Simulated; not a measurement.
# MoSe2: a relaxation, part 3 of 3

This session takes MoSe2 and sets out to find the bulk's equilibrium cell.

DFT PBE+D3(BJ), scalar-relativistic, plane waves, PAW. The steps go on from the part before.

### Step 5. Relaxation repeated from the new cell

File input.yaml:

```yaml
crystal:
  lattice:
    - [3.2771412355, 0.0, 0.0]
    - [-1.6385706177, 2.8380875617, 0.0]
    - [0.0, 0.0, 25.4719753714]
  atoms:
    - { symbol: Mo, position: [0.6666666667, 0.3333333333, 0.8749442378] }
    - { symbol: Mo, position: [0.6666666667, 0.3333333333, 0.3750366903] }
    - { symbol: Mo, position: [0.3333333333, 0.6666666667, 0.6249633097] }
    - { symbol: Mo, position: [0.3333333333, 0.6666666667, 0.1250557622] }
    - { symbol: Se, position: [0.3333333333, 0.6666666667, 0.9406684171] }
    - { symbol: Se, position: [0.3333333333, 0.6666666667, 0.4407578951] }
    - { symbol: Se, position: [0.6666666667, 0.3333333333, 0.6906868323] }
    - { symbol: Se, position: [0.6666666667, 0.3333333333, 0.1907802729] }
    - { symbol: Se, position: [0.3333333333, 0.6666666667, 0.8092197271] }
    - { symbol: Se, position: [0.3333333333, 0.6666666667, 0.3093131677] }
    - { symbol: Se, position: [0.6666666667, 0.3333333333, 0.5592421049] }
    - { symbol: Se, position: [0.6666666667, 0.3333333333, 0.0593315829] }
basis:
  ecutwfc: 420
kpoints:
  mp_grid: { grid: [12, 12, 1] }
hamiltonian:
  xc: pbe
  dispersion: d3bj
scf:
  occupations: { method: gaussian, width: 0.02 }
output:
  forces: true
  stress: true
  eigenvalues: true
relax:
  adjacent_minimum: "off"
  f_tol: 0.005
  max_steps: 80
  cell: { stress_tol: 0.05 }
```

On the command line:

```
$ dft run input.yaml --threads 2 --pin off --max-ram 5120MiB --backend cpu --events-out ev --progress --plain --runs-dir out
```

Output:

```text
Warning: RAYON_NUM_THREADS=2 ignored (pool sized by the plan → 2); use --threads N
Engine: dft, x86_64-unknown-linux-gnu
Pseudopotentials: kind: paw
Pseudopotential: Mo, paw, valence charge 14, recommended cutoff 420 eV (normal), Mo.paw
Pseudopotential: Se, paw, valence charge 16, recommended cutoff 420 eV (normal), Se.paw
Functional definition: PBE
  parameter kappa = 0.804
  parameter beta = 0.06672455060314922
  exchange = pbe_x(kappa = kappa, mu = beta*pi^2/3)
  correlation = pbe_c(beta = beta)
Crystal: 12 atoms, lattice volume = 236.910 Å³
Basis set: ecut = 420 eV, 4693 PW (Γ), exchange–correlation on 48×48×360 points (8 copies of the dense FFT grid, shifted against one another)
Bands: 111, of which v1, the nominal top of the filled ones, is band 92 counted from 1 (91 counted from 0)
Symmetry: 12 space group operations
Space group: P-3m1 (ITA 164), of the structure as read, at distance tolerance 6.2e-5 Å
k-points: 19 of 144
Non-local potential: Mo, projectors of the file, l = 0: 3, l = 1: 2, l = 2: 2, l = 3: 1
Non-local potential: Se, projectors of the file, l = 0: 2, l = 1: 2, l = 2: 3, l = 3: 1
PAW form: soft (Blöchl's): semilocal exchange-correlation on the pseudo side does not see the compensation charge
PAW one-centre angular grid: Mo, 590 points (default); XC on 64 Gauss nodes
PAW one-centre angular grid: Se, 590 points (default); XC on 64 Gauss nodes
Initial density: superposition of atomic densities (neutral atoms: chi_scale 0, normalization atom), corrected by the library's trained network
Initial wavefunctions: pseudopotential atomic-orbital guess
Functional: x = pbe(κ = 0.804, μ = 0.2195149727645171), c = pbe(β = 0.06672455060314922)
SCF iter   1: F=—  HF=-63590.323308 eV  |F-HF|=—  |Δ(HF+E_count)|=         —  Δρ=5.11e-3  dr2=3.42e-2  ethr=1.77e-3  ⟨swp⟩=6.1  Hψ=7152  notcnv=0  defer=23
preconditioner: auto → Resta (q_TF=auto, 2.616 Å⁻¹)  ε∞=6.9  [insulator: Δε(μ)=0.777 eV  Ē_g=8.460 eV  σ=0.020 eV  W_gap=1.00  n_scr=86 (ndim 8)  ℏωp=20.5 eV  f_vac=0.033  D(μ)=0.00/eV (n_scr^D=0)  ε∞_Penn≈6.9]
SCF iter   2: F=—  HF=-63590.339806 eV  |F-HF|=—  |Δ(HF+E_count)|=   1.65e-2  Δρ=2.91e-3  dr2=7.12e-3  ethr=1.86e-5  ⟨swp⟩=2.0  Hψ=3270  notcnv=0  defer=201
SCF iter   3: F=—  HF=-63590.345059 eV  |F-HF|=—  |Δ(HF+E_count)|=   5.25e-3  Δρ=1.58e-3  dr2=2.18e-3  ethr=3.87e-6  ⟨swp⟩=2.0  Hψ=2497  notcnv=0  defer=201
SCF iter   4: F=—  HF=-63590.347528 eV  |F-HF|=—  |Δ(HF+E_count)|=   2.47e-3  Δρ=1.06e-4  dr2=1.62e-5  ethr=1.19e-6  ⟨swp⟩=2.0  Hψ=2658  notcnv=0  defer=201
SCF iter   5: F=—  HF=-63590.347376 eV  |F-HF|=—  |Δ(HF+E_count)|=   1.52e-4  Δρ=5.04e-5  dr2=4.56e-6  ethr=8.81e-9  ⟨swp⟩=2.0  Hψ=3584  notcnv=0  defer=201
SCF iter   6: F=—  HF=-63590.347380 eV  |F-HF|=—  |Δ(HF+E_count)|=   3.66e-6  Δρ=1.44e-5  dr2=6.12e-7  ethr=2.48e-9  ⟨swp⟩=2.0  Hψ=3347  notcnv=0  defer=201
SCF iter   7: F=-63590.347380 eV  HF=-63590.347380 eV  |F-HF|=2.01e-8  |Δ(HF+E_count)|=   3.09e-7  Δρ=3.87e-6  dr2=6.77e-8  ethr=5.43e-11  ⟨swp⟩=9.1  Hψ=9035  notcnv=0
SCF 1 converged in 7 iterations: F = -63590.347380 eV  dr2 = 6.77e-8
relax step   1: F+E_penalty+E_count = -63590.34737991 eV  Δ(F+E_penalty+E_count) = +0.000e0 eV  max|allowed force component| = 1.684e-3 eV/Å  Δτ_max = 0.0000 Å  P = -0.018 GPa  Ω = 236.910 Å³  (7 SCF iters, dr2 threshold 1.00e-7 eV, accepted)
Initial density: handed on by an earlier stage of this run
Initial wavefunctions: pseudopotential atomic-orbital guess (no wavefunctions were taken with the density)
iter 1 solved again at ethr=4.35e-8 eV; its pass at ethr=3.10e-3 eV (dr2=8.01e-5 eV) is discarded
SCF iter   1: F=—  HF=-63590.347544 eV  |F-HF|=—  |Δ(HF+E_count)|=         —  Δρ=3.93e-6  dr2=6.27e-8  ethr=4.35e-8  ⟨swp⟩=3.9  Hψ=13697  notcnv=0
preconditioner: auto → Resta (q_TF=auto, 2.616 Å⁻¹)  ε∞=6.9  [insulator: Δε(μ)=0.774 eV  Ē_g=8.450 eV  σ=0.020 eV  W_gap=1.00  n_scr=86 (ndim 8)  ℏωp=20.5 eV  f_vac=0.029  D(μ)=0.00/eV (n_scr^D=0)  ε∞_Penn≈6.9]
SCF iter   2: F=—  HF=-63590.347380 eV  |F-HF|=—  |Δ(HF+E_count)|=   1.64e-4  Δρ=2.80e-6  dr2=2.73e-8  ethr=3.41e-11  ⟨swp⟩=2.6  Hψ=3630  notcnv=0
SCF iter   3: F=—  HF=-63590.347380 eV  |F-HF|=—  |Δ(HF+E_count)|=   1.68e-8  Δρ=1.69e-6  dr2=1.49e-8  ethr=1.48e-11  ⟨swp⟩=2.0  Hψ=2620  notcnv=0
SCF iter   4: F=—  HF=-63590.347380 eV  |F-HF|=—  |Δ(HF+E_count)|=   1.33e-8  Δρ=5.33e-7  dr2=2.29e-9  ethr=8.11e-12  ⟨swp⟩=2.0  Hψ=2785  notcnv=0
SCF iter   5: F=—  HF=-63590.347380 eV  |F-HF|=—  |Δ(HF+E_count)|=  1.38e-10  Δρ=3.16e-7  dr2=2.41e-10  ethr=1.24e-12  ⟨swp⟩=2.0  Hψ=2350  notcnv=0
SCF iter   6: F=-63590.347380 eV  HF=-63590.347380 eV  |F-HF|=3.64e-11  |Δ(HF+E_count)|=  5.09e-11  Δρ=9.77e-8  dr2=5.81e-11  ethr=1.00e-12  ⟨swp⟩=4.0  Hψ=7250  notcnv=0
SCF 2 converged in 6 iterations: F = -63590.347380 eV  dr2 = 5.81e-11
relax step   2: F+E_penalty+E_count = -63590.34737994 eV  Δ(F+E_penalty+E_count) = -3.280e-8 eV  max|allowed force component| = 1.665e-3 eV/Å  Δτ_max = 0.0000 Å  P = -0.018 GPa  Ω = 236.910 Å³  stress off target by 2.59e-2 GPa  SCF on the basis re-selected at this cell (its energy is not comparable with the rows above)  (6 SCF iters)
basis re-selected at this cell: Δ(F+E_penalty+E_count) = -3.280e-8 eV, ΔP = +0.000 GPa vs the last step (what re-selecting the basis moved, of the pressure what is left beyond the Pulay correction that the steps carried, after the strain that the cell walked since its last selection, with what the two solves' SCF thresholds leave and, on support functions, any second-order correction that the steps lacked; it is no measure of the basis error at this ecutwfc). This SCF's stress stands 2.59e-2 GPa from its target on what of the cell is left free (relax.cell.stress_tol is 5.00e-2 GPa) and its largest allowed force component is 1.67e-3 eV/Å (relax.f_tol is 5.00e-3 eV/Å): within both
SCF converged after 6 iterations
Free energy (F): -63590.347380 eV
Harris-Foulkes:  -63590.347380 eV  (|F-HF|=3.64e-11)
Internal energy: -63590.347380 eV  (E = F + TS)
E sigma→0 (E₀):  -63590.347380 eV
Fermi energy:    13.227679 eV
--- Per-component energies (eV) ---
  E_band       = -3186.504475
  E_kinetic    = 2721.604175
  E_local      = -22923.369035  (includes V_loc(G=0)·N_el)
  E_nonlocal   = -4191.455030
  E_hartree    = 10871.002781
  E_xc         = -1573.267308
  E_vxc        = -1709.299662  (∫ρ·V_xc dr)
  E_paw        = -28096.625437  (= ΣΔE_a)
  E_vpaw       = 1174.014101  (= ΣTr[D̂ρ^β])
  E_aug_tail   = -0.004556  (compensation charges beyond the density's cutoff)
  E_ewald      = -20392.483667
  E_disp       = -5.749304  (pairwise vdW)
  E_smearing   = -0.000000  (= −TS)
  E_closure    = -0.000000  (closes the sum)
  Σ components = -63590.347380   (vs F -63590.347380, Δ=0.00e0)
--- Forces (eV/Å), atoms counted from 1 ---
  atom   1  Mo    -0.00000000    -0.00000000     0.00031608
  atom   2  Mo    -0.00000000    -0.00000000    -0.00096201
  atom   3  Mo     0.00000000     0.00000000     0.00096201
  atom   4  Mo     0.00000000     0.00000000    -0.00031608
  atom   5  Se     0.00000000     0.00000000     0.00005202
  atom   6  Se     0.00000000     0.00000000    -0.00109691
  atom   7  Se     0.00000000    -0.00000000    -0.00127012
  atom   8  Se     0.00000000    -0.00000000    -0.00166517
  atom   9  Se    -0.00000000     0.00000000     0.00166517
  atom  10  Se    -0.00000000     0.00000000     0.00127012
  atom  11  Se     0.00000000    -0.00000000     0.00109691
  atom  12  Se     0.00000000    -0.00000000    -0.00005202
  max |Σ_I F_I| component: 2.31e-18 eV/Å
--- Stress (GPa, compression-positive) ---
       -0.013633       0.000000      -0.000000
        0.000000      -0.013633       0.000000
       -0.000000       0.000000      -0.025901
  P = ⅓ Tr σ = -0.0177 GPa (-0.177 kbar)
--- Band table (eV; the first three rows and the last of 19) ---
  k-point 0: bands = ["-48.3542", "-48.3542", "-48.3542", "-48.3542", "-34.9682", "-34.9682", "-34.9682", "-34.9682", "-34.9680", "-34.9680", "-34.9680", "-34.9680", "-34.9678", "-34.9678", "-34.9678", "-34.9678", "-34.9676", "-34.9676", "-34.9676", "-34.9676", "-34.9330", "-34.9330", "-34.9328", "-34.9328", "-34.9327", "-34.9327", "-34.9324", "-34.9324", "-34.9320", "-34.9320", "-34.9318", "-34.9318", "-34.9317", "-34.9317", "-34.9314", "-34.9314", "-34.9192", "-34.9191", "-34.9189", "-34.9188", "-34.9172", "-34.9170", "-34.9169", "-34.9167", "-22.5216", "-22.5216", "-22.5216", "-22.5215", "-22.3198", "-22.3198", "-22.3198", "-22.3198", "-22.3197", "-22.3197", "-22.3197", "-22.3197", "-2.0953", "-1.9557", "-1.9553", "-1.7252", "-1.1876", "-0.8729", "-0.8724", "-0.6427", "6.2444", "6.7539", "6.7547", "7.5530", "9.2835", "10.3231", "10.3231", "10.3332", "10.3332", "10.3332", "10.3332", "10.3438", "10.3438", "10.4216", "10.4225", "11.3025", "11.3025", "11.3333", "11.3333", "11.3333", "11.3333", "11.3639", "11.3639", "11.6534", "12.1540", "12.6769", "12.6776", "12.8409", "15.3081", "15.3081", "15.3251", "15.3251", "15.3253", "15.3253", "15.3962", "15.3962", "15.4493", "15.4493", "15.6022", "15.6022", "15.6023", "15.6023", "15.7024", "15.7024", "18.2075", "18.4999", "18.4999"]
  k-point 1: bands = ["-48.3526", "-48.3526", "-48.3525", "-48.3525", "-34.9682", "-34.9681", "-34.9680", "-34.9679", "-34.9679", "-34.9679", "-34.9679", "-34.9678", "-34.9677", "-34.9677", "-34.9676", "-34.9676", "-34.9675", "-34.9675", "-34.9673", "-34.9673", "-34.9330", "-34.9330", "-34.9328", "-34.9328", "-34.9327", "-34.9327", "-34.9325", "-34.9325", "-34.9322", "-34.9320", "-34.9319", "-34.9318", "-34.9318", "-34.9317", "-34.9316", "-34.9315", "-34.9191", "-34.9189", "-34.9188", "-34.9186", "-34.9170", "-34.9169", "-34.9167", "-34.9165", "-22.5175", "-22.5175", "-22.5175", "-22.5174", "-22.3386", "-22.3386", "-22.3386", "-22.3386", "-22.3241", "-22.3241", "-22.3240", "-22.3240", "-1.9963", "-1.8587", "-1.8582", "-1.6288", "-1.1263", "-0.8171", "-0.8167", "-0.5945", "6.3654", "6.8650", "6.8658", "7.6719", "9.1766", "10.0617", "10.0762", "10.0762", "10.0979", "10.2302", "10.2310", "10.4167", "10.4306", "10.4307", "10.4458", "10.8962", "11.1369", "11.1721", "11.1722", "11.2066", "11.3518", "11.3653", "11.3653", "11.6805", "12.2838", "12.5697", "12.5702", "12.6649", "15.1030", "15.1030", "15.1074", "15.1274", "15.1764", "15.2591", "15.2593", "15.2809", "15.2834", "15.3502", "15.3506", "15.4258", "15.5684", "15.5720", "15.5741", "15.5742", "18.7657", "19.0179", "19.0180"]
  k-point 2: bands = ["-48.3480", "-48.3480", "-48.3480", "-48.3480", "-34.9680", "-34.9680", "-34.9679", "-34.9679", "-34.9678", "-34.9678", "-34.9677", "-34.9676", "-34.9670", "-34.9670", "-34.9668", "-34.9668", "-34.9667", "-34.9667", "-34.9665", "-34.9664", "-34.9332", "-34.9331", "-34.9330", "-34.9329", "-34.9328", "-34.9328", "-34.9326", "-34.9326", "-34.9325", "-34.9323", "-34.9323", "-34.9321", "-34.9320", "-34.9319", "-34.9318", "-34.9315", "-34.9187", "-34.9185", "-34.9184", "-34.9182", "-34.9166", "-34.9164", "-34.9163", "-34.9161", "-22.5063", "-22.5063", "-22.5063", "-22.5062", "-22.3898", "-22.3898", "-22.3898", "-22.3898", "-22.3357", "-22.3357", "-22.3357", "-22.3357", "-1.7112", "-1.5805", "-1.5800", "-1.3538", "-0.9499", "-0.6579", "-0.6574", "-0.4577", "6.6950", "7.1577", "7.1585", "7.9784", "8.8971", "9.4048", "9.4339", "9.4340", "9.5024", "9.7872", "9.7877", "10.1461", "10.6771", "10.6920", "10.6920", "10.7309", "10.7458", "10.8008", "10.8010", "10.8323", "11.1676", "11.2901", "11.2903", "11.6966", "12.0526", "12.1495", "12.1495", "12.1616", "14.4001", "14.6089", "14.6090", "14.7579", "14.9172", "14.9773", "15.0521", "15.0525", "15.0788", "15.0790", "15.1747", "15.2440", "15.6914", "15.8472", "15.8473", "15.9459", "19.6343", "19.9317", "19.9320"]
  k-point 18: bands = ["-48.3260", "-48.3260", "-48.3260", "-48.3260", "-34.9660", "-34.9660", "-34.9658", "-34.9658", "-34.9653", "-34.9652", "-34.9651", "-34.9651", "-34.9650", "-34.9650", "-34.9649", "-34.9649", "-34.9648", "-34.9648", "-34.9647", "-34.9647", "-34.9348", "-34.9345", "-34.9344", "-34.9340", "-34.9338", "-34.9338", "-34.9335", "-34.9335", "-34.9333", "-34.9329", "-34.9329", "-34.9326", "-34.9324", "-34.9324", "-34.9322", "-34.9322", "-34.9167", "-34.9167", "-34.9165", "-34.9165", "-34.9145", "-34.9145", "-34.9142", "-34.9142", "-22.5281", "-22.5281", "-22.5280", "-22.5280", "-22.4938", "-22.4938", "-22.4938", "-22.4938", "-22.4523", "-22.4523", "-22.4523", "-22.4523", "0.2142", "0.2142", "0.2147", "0.2147", "0.2744", "0.2744", "0.2749", "0.2749", "7.1679", "7.2744", "7.2746", "7.4224", "7.7014", "7.7014", "7.7458", "7.7458", "8.1737", "8.3822", "8.3825", "8.5516", "8.6445", "8.6445", "9.0561", "9.0561", "9.1087", "9.1087", "9.6960", "9.6960", "10.2116", "10.2116", "10.4496", "10.4496", "12.3089", "12.4086", "12.4088", "12.5503", "14.0100", "14.0100", "14.0166", "14.0166", "14.3537", "14.8961", "14.8967", "15.4878", "15.4878", "15.5462", "15.5514", "15.5514", "16.7642", "16.7642", "16.8804", "16.8804", "18.2357", "19.1524", "19.1529"]
--- Relaxed structure (1 steps of the walk, 1 accepted, 1 SCFs on fresh bases) ---
  F+E_penalty+E_count = -63590.34737994 eV   max|allowed force component| = 1.665e-3 eV/Å   (the final SCF, on the basis selected at the relaxed cell)
  cell:  # Å, volume = 236.9101 Å³
    - [3.2771412354812237, -2.8867568133660685e-11, 0.0]
    - [-1.6385706177156119, 2.8380875617306947, 0.0]
    - [0.0, 0.0, 25.4719753714]
  atoms:
    - { symbol: Mo, position: [0.6666666666666666, 0.3333333333333333, 0.8749442378000001] }
    - { symbol: Mo, position: [0.6666666666666666, 0.3333333333333333, 0.37503669030000003] }
    - { symbol: Mo, position: [0.33333333333333326, 0.6666666666666666, 0.6249633097] }
    - { symbol: Mo, position: [0.33333333333333326, 0.6666666666666666, 0.1250557622] }
    - { symbol: Se, position: [0.33333333333333326, 0.6666666666666666, 0.9406684171] }
    - { symbol: Se, position: [0.33333333333333326, 0.6666666666666666, 0.4407578951] }
    - { symbol: Se, position: [0.6666666666666666, 0.3333333333333333, 0.6906868323] }
    - { symbol: Se, position: [0.6666666666666666, 0.3333333333333333, 0.1907802729] }
    - { symbol: Se, position: [0.33333333333333326, 0.6666666666666666, 0.8092197271] }
    - { symbol: Se, position: [0.33333333333333326, 0.6666666666666666, 0.3093131677] }
    - { symbol: Se, position: [0.6666666666666666, 0.3333333333333333, 0.5592421049] }
    - { symbol: Se, position: [0.6666666666666666, 0.3333333333333333, 0.0593315829] }
```

Run time: 30 s. Hardware: 2 threads of Intel Xeon Platinum 8375C at 2.90GHz (Ice Lake), shared host; peak memory 0.88 GiB.

Step by step:

```
step  energy from step 1 (eV/cell)  largest force component (eV/Å)  pressure (GPa)  volume (Å³)
   1                        0.0000                          0.0017           -0.02       236.91
   2                        0.0000                          0.0017           -0.02       236.91
```

Step 1 is the start. Step 2 repeats the geometry before it on a plane-wave basis chosen anew for that cell, so its energy need not be comparable with the rows above.

|  | before | after | change |
| --- | --- | --- | --- |
| a (Å) | 3.277 | 3.277 | 0.0 % |
| b (Å) | 3.277 | 3.277 | 0.0 % |
| c (Å) | 25.472 | 25.472 | 0.0 % |
| volume (Å³/atom) | 19.74 | 19.74 | 0.0 % |
| shortest distance (Å) | 2.526 | 2.526 | 0.0 % |
| space group (0.01 Å) | P6_3/mmc | P6_3/mmc | same |

### Step 6. Changing settings: xc lda, ecutwfc left out

Edit input.yaml of step 5 so:

```diff
@@ -18,4 +18,2 @@
     - { symbol: Se, position: [0.6666666667, 0.3333333333, 0.0593315829] }
-basis:
-  ecutwfc: 420
 kpoints:
@@ -23,3 +21,3 @@
 hamiltonian:
-  xc: pbe
+  xc: lda
   dispersion: d3bj
@@ -29,8 +27,3 @@
   forces: true
+  eigenvalues: true
   stress: true
-  eigenvalues: true
-relax:
-  adjacent_minimum: "off"
-  f_tol: 0.005
-  max_steps: 80
-  cell: { stress_tol: 0.05 }
```

On the command line:

```
$ dft run input.yaml --threads 2 --pin off --max-ram 5120MiB --backend cpu --events-out ev --progress --plain --runs-dir out
```

Output, shortened:

```text
Warning: the engine holds no damping parameters fitted to this dispersion correction and functional, so the run takes those fitted to pbe (hamiltonian.dispersion, under Limitations)
Warning: RAYON_NUM_THREADS=2 ignored (pool sized by the plan → 2); use --threads N
[...]
[... 3 set-up lines as earlier in the session ...]
Functional definition: SPW92
[...]
Crystal: 12 atoms, lattice volume = 236.910 Å³
[...]
  atom   3  Mo     0.00000000     0.00000000     0.00084494
  atom   4  Mo     0.00000000     0.00000000    -0.00039775
  atom   5  Se    -0.00000000     0.00000000    -0.45077579
  atom   6  Se    -0.00000000     0.00000000    -0.45111578
  atom   7  Se    -0.00000000    -0.00000000    -0.45144369
  atom   8  Se    -0.00000000    -0.00000000    -0.45181265
[...]
--- Stress (GPa, compression-positive) ---
       -7.355410       0.000000      -0.000000
        0.000000      -7.355410       0.000000
       -0.000000       0.000000      -7.958153
  P = ⅓ Tr σ = -7.5563 GPa (-75.563 kbar)
--- Band table (eV; the first three rows and the last of 19) ---
[...]
```

Wall time 16 s (2 threads of Intel Xeon Platinum 8375C at 2.90GHz (Ice Lake), shared host); peak memory 0.83 GiB.

```tsv
run	ending	energy change	pressure (GPa)	gap (eV)	force (eV/Å)	cycles	time
step 5	converged	-	0.0	0.77	0.00	-	30 s
variant	converged	not comparable	-7.6	0.72	0.45	8	16 s
```

Total energies don't compare across a change of functional; the pressure goes from 0.0 to -7.6 GPa, the gap on the mesh goes from 0.77 to 0.72 eV and the largest force goes from 0.00 to 0.45 eV/Å. At this fixed cell a lower pressure means that this functional prefers a smaller volume than the reference.

### Step 7. Outcome

What follows sums up all 3 parts. Changes of volume or cell count from the first structure of part 1.

```
                         quantity                                                                        value
bulk: relaxed cell (conventional)  a = 3.277 Å, b = 3.277 Å, c = 12.736 Å, α = 90.00°, β = 90.00°, γ = 120.00°
       bulk: space group (0.01 Å)                                                           P6_3/mmc (No. 194)
                     bulk: volume                                                                19.74 Å³/atom
```

In words: The bulk's volume changed by -31 %, so the start was far from this level's equilibrium or the structure changed its character. The shape changed too: the edges of the input's cell moved by -1.3, -1.3, -29.3 %.
